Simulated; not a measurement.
## Ti₃Al₅: random displacements

Computed with an electronic-structure code, DFT r2SCAN, scalar-relativistic, plane waves, PAW. Settings: plane waves to 500 eV, k-mesh 10×10×6 (Γ-centred), Gaussian smearing 0.15 eV. No spin polarisation. Energies are free energies at this smearing, counted from the undisturbed cell; pressure is positive in compression.

The starting cell (relaxed at this level; it needn't be the usual structure):

```
Ti Al
1.0
     3.89829    0.00000    0.00000
     0.00000    3.89829    0.00000
     0.00000    0.00000    8.32493
Ti Al
3 5
Direct
  0.00000 0.00000 0.50000
  0.50000 0.50000 0.00000
  0.50000 0.50000 0.50000
  0.00000 0.50000 0.25133
  0.00000 0.50000 0.74867
  0.50000 0.00000 0.25133
  0.50000 0.00000 0.74867
  0.00000 0.00000 0.00000
```

After a displacement of all atoms with no net shift and a strain of the cell, the run gives ΔE = 108.7 meV/atom; stress (xx, yy, zz, yz, xz, xy; compression positive) (-6.92, -9.76, -6.91, 0.88, 7.83, 1.26) GPa.

| atom | Fx (eV/Å) | Fy | Fz |
| --- | --- | --- | --- |
| Ti1 | 0.159 | -0.221 | -0.167 |
| Ti2 | -0.199 | -0.140 | -0.174 |
| Ti3 | -0.029 | -0.211 | -0.026 |
| Al4 | -0.196 | -0.189 | 0.257 |
| Al5 | -0.476 | -0.093 | -0.542 |
| Al6 | 0.060 | 0.309 | 0.565 |
| Al7 | 0.736 | 0.463 | 0.158 |
| Al8 | -0.055 | 0.082 | -0.070 |

(1) Which displacements (Å, in the unstrained cell) and strain were applied?

## Answers

(1)
| atom | ux | uy | uz |
| --- | --- | --- | --- |
| Ti1 | -0.03 | 0.04 | 0.01 |
| Ti2 | 0.03 | 0.00 | 0.02 |
| Ti3 | -0.01 | 0.04 | 0.00 |
| Al4 | 0.02 | 0.03 | -0.02 |
| Al5 | 0.06 | -0.01 | 0.07 |
| Al6 | 0.02 | -0.03 | -0.07 |
| Al7 | -0.10 | -0.07 | -0.01 |
| Al8 | 0.01 | -0.01 | -0.01 |
Strain (Voigt, engineering shear): (0.0275, 0.0426, 0.0264, -0.0100, -0.0987, -0.0152).

Cost: 1 run of about 8 core-minutes, on AMD EPYC 7R43 (Zen 3) (shared hosts).